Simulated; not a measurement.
# NaH2N — Na-23 NMR of the central transition

Cell: a COD entry, ions relaxed with PBE at fixed cell.

```cif
data_NaH2N
_symmetry_space_group_name_H-M 'Fddd:1'
_symmetry_Int_Tables_number 70
_cell_length_a 8.0610
_cell_length_b 8.9490
_cell_length_c 10.4560
_cell_angle_alpha 90.000
_cell_angle_beta 90.000
_cell_angle_gamma 90.000
loop_
_atom_site_label
_atom_site_type_symbol
_atom_site_symmetry_multiplicity
_atom_site_Wyckoff_symbol
_atom_site_fract_x
_atom_site_fract_y
_atom_site_fract_z
Na Na 16 g 0.5000 0.5000 0.8562
H H 32 h 0.3190 0.4596 0.5679
N N 16 e 0.2379 0.5000 0.5000
```

One atom of each set is listed; the run and its k-mesh use a cell of 16 atoms with edges of 6.88, 6.60, 6.02 Å.

Method: Kohn–Sham DFT, PBE, plane waves and PAW, scalar-relativistic, 420 eV cutoff, Γ-centred 6×6×6 k-points, Fermi–Dirac smearing 0.02 eV.

Na-23 has I = 3/2 and Q = 104.0 mb (Pyykkö 2018); at 16.4 T its Larmor frequency is ν₀ = 184.8 MHz. Only the quadrupole interaction is simulated: positions count from each site's isotropic chemical shift, and J coupling is left out, as are shift anisotropy and dipolar coupling, which fast spinning averages.

Task: What does the Na-23 spectrum (fast magic-angle spinning) show for each site?

Result: 

```json
{"site": "Na", "first shell": "4 N at 2.44–2.50 Å", "C_Q (MHz)": "-2.49", "η": "0.48", "P_Q (MHz)": "2.59", "δ_QIS (ppm)": "-4.90", "breadth (kHz)": "2.10"}
```

δ_QIS = −(ν_Q²/30ν₀²)[I(I+1) − 3/4](1 + η²/3) × 10⁶ ppm with ν_Q = 3|C_Q|/[2I(2I−1)]; it falls as 1/B₀² in ppm, and the breadth as 1/B₀ in kHz.

Run time: the run behind this (16 atoms in its input) took 85 s (wall time) on one thread of Intel Xeon Platinum 8375C (Ice Lake), with a peak memory of 0.71 GiB. The command was `dft run input.yaml --threads 1 --pin off --max-ram 3072MiB --backend cpu --events-out ev --progress --plain --runs-dir out`. The host was shared with other jobs. The program was a development build.
